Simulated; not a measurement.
**Si2W: a jump of B**

Level of theory: DFT PBE, scalar-relativistic, plane waves, PAW. (420 eV cutoff, 4×4×3 k-mesh, shifted by half a step, Gaussian smearing of 0.10 eV, no spin polarisation)

Host crystal, relaxed:

```xyz
3
Lattice="-1.6145 1.6145 3.9334 1.6145 -1.6145 3.9334 1.6145 1.6145 -3.9334" Properties=species:S:1:pos:R:3 pbc="T T T"
Si    0.0000    0.0000    2.6320
Si    0.0000    0.0000    5.2348
W     0.0000    0.0000    0.0000
```

In a supercell of 24 host sites, interstitial B hops to an equivalent place, moving 2.28 Å between the relaxed ends. Climbing-image nudged elastic band at fixed cell with images 0 (start) to 4 (end), the path measured over all atoms, converged to 0.05 eV/Å; the order of the saddle wasn't checked, and the small cell leaves errors of about a tenth of an eV. At the top the atom squeezes straight between two others, where symmetry can hold a band on a ridge, so a bent path, such as one by way of a neighbouring hole, may have a much lower barrier.

Supercell rows in host cell vectors: -2 0 -2; 0 -2 -2; -1 -1 0. B was set at (0.250, 0.750, 0.500) of the host cell.

At the relaxed start B has 4 Si at 1.97 Å, 4 W at 2.54 Å.

Spin-orbit coupling is left out, which matters for the bands and energies of heavy elements.

Problem. What barrier does the band give, and what surrounds the atom at the top?

Solution. 2.36 eV at image 2, where B has 2 Si at 1.78 Å, 2 W at 2.25 Å, 4 Si at 2.63 Å.

Cost: 1 run of about 20 core-minutes, on Intel Xeon Platinum 8488C (Sapphire Rapids) (shared hosts).